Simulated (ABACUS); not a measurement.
V: equation of state with PBEsol

V:

```
V
1.0
    -1.51435    1.51435    1.51435
     1.51435   -1.51435    1.51435
     1.51435    1.51435   -1.51435
V
1
Direct
  0.00000 0.00000 0.00000
```

* Program: ABACUS 3.10.1
* Task: equation of state
* Functional: PBEsol
* Potentials or basis: PseudoDojo NC SR 0.4.1 PBEsol standard
* Cutoff: 1143 eV
* Density cutoff: 4572 eV
* Basis: plane waves
* k mesh: 10 × 10 × 10
* Occupations: fermi-dirac, width 0.05 eV
* Spin: collinear spin, ferromagnetic start
* Starting moments: [2.0] μB
* Radial cutoff of the potentials (pseudo_rcut): 7 bohr
* SCF threshold on the density: 1e-08
* Max SCF steps: 100
* Eigensolver: dav
* Mixing: broyden
* Mixing share: 0.4
* Symmetry key: 1

```
Equilibrium volume : 13.04 Å³/atom (rough: see the caveat)
Bulk modulus       : 201 GPa (rough)
```

Energy against volume, from the lowest point:
| volume (Å³/atom) | energy (meV/atom) |
| --- | --- |
| 13.058 | 0.00 |
| 13.613 | 14.94 |
| 14.169 | 53.97 |
| 14.725 | 112.61 |

All runs of the series together: 73 s on 4 threads of Intel(R) Xeon(R) Platinum 8259CL CPU @ 2.50GHz (Skylake/Cascade Lake) (shared host).

Caveat: the minimum lies near or beyond the end of the volumes run.
